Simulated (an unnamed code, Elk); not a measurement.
## Do Elk and the unnamed code agree on YHg (Pm-3m)?

```
Y Hg
1.0
     3.68000    0.00000    0.00000
     0.00000    3.68000    0.00000
     0.00000    0.00000    3.68000
Y Hg
1 1
Direct
  0.50000 0.50000 0.50000
  0.00000 0.00000 0.00000
```

Cell and positions are as listed in the database, not relaxed. Both programs use PBEsol, scalar-relativistic bands, a 8×8×8 mesh for the density and a 12×12×12 mesh for the levels. Elk 11.2.3 with local patches: APW+lo, RKmax 7.5, extra and conduction local orbitals on the fine mesh. The unnamed code: LAPW with a basis error target of 1 meV/atom.

How do the interband spectra along x compare, as means of ε₂ over windows of 3 eV (independent particles; Gaussian lines of σ = 0.15 eV in the unnamed code, Lorentzian lines of half width 0.14 eV in Elk)?

```tsv
window (eV)	Elk	unnamed code	unnamed code/Elk
3 to 6	7.29	7.49	1.03
6 to 9	3.15	3.08	0.98
9 to 12	1.24	1.16	0.94
12 to 15	0.52	0.48	0.92
15 to 18	0.74	0.74	1.00
18 to 21	0.57	0.55	0.97
21 to 24	1.04	1.03	0.99
```

Lorentzian tails move some weight between windows, most of all next to a gap or a strong peak.

And the Drude plasma energy along x?

Elk's sum at the mesh points (smearing 0.14 eV) gives 4.12 eV, the unnamed code's at the mesh points (smearing 0.027 eV) 4.80 eV, and a sum over the unnamed code's slopes with each state quadratic over its cell 4.56 eV. Sums at mesh points hang on mesh and smearing, so their spread is mostly sampling and not basis.

Limits of these numbers: no spin-orbit coupling on heavy atoms; filled d bands lie too high at this level, so their transitions start too early; these sums move with the mesh, by several per cent and more for small sheets.

Wall times with 2 atoms in the input: PBEsol band structure in the unnamed code, 95 s on one thread of Intel Xeon Platinum 8488C (Sapphire Rapids). Each time covers all that its run computed. The hosts were shared, and the unnamed code was a development build.
